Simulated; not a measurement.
Property card for Li3In2

The calculation used DFT PBE, scalar-relativistic, plane waves, PAW.

Cutoff 420 eV; k points 9×9×9 on the computed 5-atom cell (Γ-centred); Gaussian smearing, width 0.10 eV; no spin polarisation.

The structure is relaxed at this level of theory with its symmetry kept. Whether it is the stable form of this composition wasn't checked.

```
Li In
1.0
     2.38436    1.37661    4.88733
    -2.38436    1.37661    4.88733
     0.00000   -2.75323    4.88733
Li In
3 2
Direct
  0.00000 0.00000 0.00000
  0.40438 0.40438 0.40438
  0.59562 0.59562 0.59562
  0.79156 0.79156 0.79156
  0.20844 0.20844 0.20844
```

Question: Formation energy from the elements' standard states (uncorrected)?

Answer: -0.311 eV/atom.

Question: Density of states at the Fermi level?

Answer: 1.13 states/eV per cell.

Question: Löwdin character within 0.5 eV of the Fermi level?

Answer: In 5p 77 %, In 5s 10 %, unprojected 8 %.

Question: Bader charges (e)?

Answer: Li (1 in the cell) 0.84, Li (2 in the cell) 0.82, In (2 in the cell) -1.24.

Cost: 1 run of about 2.3 core-minutes, on Intel Xeon Platinum 8175M (Skylake/Cascade Lake) (shared hosts).